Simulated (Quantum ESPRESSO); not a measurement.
PbO (Litharge), 4 atoms in the cell. Symmetry: P4/nmm, No. 129, tetragonal system. The conventional cell has a = 3.990 Å, b = 3.990 Å, c = 5.010 Å, α = 90.00°, β = 90.00°, γ = 90.00°. Pb (site symmetry 4mm) is surrounded by 4 O at 2.33 Å. O (site symmetry -4m2) is surrounded by 4 Pb at 2.33 Å. 

| Quantity | Value |
| --- | --- |
| Program | Quantum ESPRESSO 7.5 |
| Task | relaxation of cell and atoms |
| Functional | PBEsol |
| Dispersion | D4 |
| Potentials or basis | GBRV 1.5 PBEsol |
| Cutoff | 612 eV |
| Density cutoff | 4898 eV |
| k mesh | 6 × 6 × 5 |
| Occupations | fermi-dirac, width 0.05 eV |
| Spin | no spin polarisation |
| ASE optimiser | BFGS |
| Dispersion computed by | dftd4 4.3.1 through ASE |
| Mixing beta | 0.5 |
| Most SCF iterations | 120 |
| SCF threshold | 8e-10 Ry |

Potentials or basis: GBRV 1.5 PBEsol.

Launch:

```console
$ OMP_NUM_THREADS=1 python run.py
```

Hardware: 2 MPI ranks on Arm Neoverse V2, on a shared host.

**Question.** Estimate the wall time of this run.

**Answer.** It took 5.8 min on 2 MPI ranks on Arm Neoverse V2, on a shared host, peak memory 0.36 GiB a rank. Counts: scf iterations 17, k pools 2, bands 28, ion steps 11, k points 30, g dense 58999.
